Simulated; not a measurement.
Input of a run:

The input input.yaml:

```yaml
crystal:
  lattice:
    - [-2.0235030808, 2.0235030808, 4.8513910595]
    - [2.0235030808, -2.0235030808, 4.8513910595]
    - [2.0235030808, 2.0235030808, -4.8513910595]
  atoms:
    - { symbol: "Y", position: [-0.002449, -0.009316, -0.011792] }
    - { symbol: Ge, position: [0.368834, 0.373799, 0.005906] }
    - { symbol: Ge, position: [0.628346, 0.632232, -0.001387] }
    - { symbol: Ni, position: [0.74565, 0.244551, 0.493329], spin: 1.0 }
    - { symbol: Ni, position: [0.233533, 0.746585, 0.487982], spin: 1.0 }
hamiltonian:
  xc: pbe
  pseudopotentials: { kind: paw }
magnetization:
  spin_polarized: true
kpoints:
  mp_grid: { grid: [9, 9, 9] }
scf:
  occupations: { method: fermi_dirac, width: 0.05 }
output:
  forces: true
  stress: true
  eigenvalues: true
  write_density: true
  write_potential: true
  elf: true
  volumetric_format: npy
```

Potentials or basis: built-in PAW.

Launch:

```sh
$ dft run input.yaml --threads 2 --pin off --max-ram 5120MiB --backend cpu --events-out ev --progress --plain --runs-dir out
```

Task: Estimate the pressure.

Result: 3.8 GPa.

Task: Predict the band gap on the k mesh.

Result: None (metal or under the smearing width).

Task: Estimate the net moment.

Result: 0.00 μB per cell.

Stress tensor (GPa, compression positive):
```
 3.61 -0.03  0.08
-0.03  4.40  0.57
 0.08  0.57  3.36
```

Caveat: the starting moments weren't kept.

Run time: the PBE single point behind this (5 atoms in its input) took 5.6 min of wall time on 2 threads of Arm Neoverse V1, with a peak memory of 1.8 GiB. The host was shared, so the time is rough. The program was a development build.
